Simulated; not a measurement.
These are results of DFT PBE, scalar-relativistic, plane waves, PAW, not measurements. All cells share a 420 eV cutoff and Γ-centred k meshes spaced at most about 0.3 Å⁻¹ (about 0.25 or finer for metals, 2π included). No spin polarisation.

Temperature and zero-point effects are left out.

Question: Which of these relaxed structures of CaHg is the lowest in energy?
A.

Space group Pm-3m (No. 221). a = 3.801 Å, b = 3.801 Å, c = 3.801 Å, α = 90.00°, β = 90.00°, γ = 90.00°
```csv
atom,site,symmetry,x,y,z
Ca,1a,m-3m,0.0000,0.0000,0.0000
Hg,1b,m-3m,0.5000,0.5000,0.5000
```

B.

Space group Fd-3m:1 (No. 227). a = 7.396 Å, b = 7.396 Å, c = 7.396 Å, α = 90.00°, β = 90.00°, γ = 90.00°
```json
{"atom": "Ca", "site": "8b", "symmetry": "-43m", "x": "0.0000", "y": "0.0000", "z": "0.5000"}
{"atom": "Hg", "site": "8a", "symmetry": "-43m", "x": "0.5000", "y": "0.0000", "z": "0.5000"}
```

Answer: A. The other, B, lies 227 meV/atom higher. Forms: A caesium chloride type, Pm-3m; B NaTl (B32) type, Fd-3m. Counting all near atoms (those within 1.25 times the shortest distance at each site; a plus sign parts nearer from farther groups): A has Ca 8+6, Hg 8+6; B has Ca 8+6, Hg 8+6. Origin: A, reached from a Materials Project cell; B, invented.

Spin–orbit coupling, which can matter for Hg, is left out. Cells relaxed within their symmetry can be saddle points. Some structure types and database cells were kept out of the candidates from the start, so a known form may be missing.
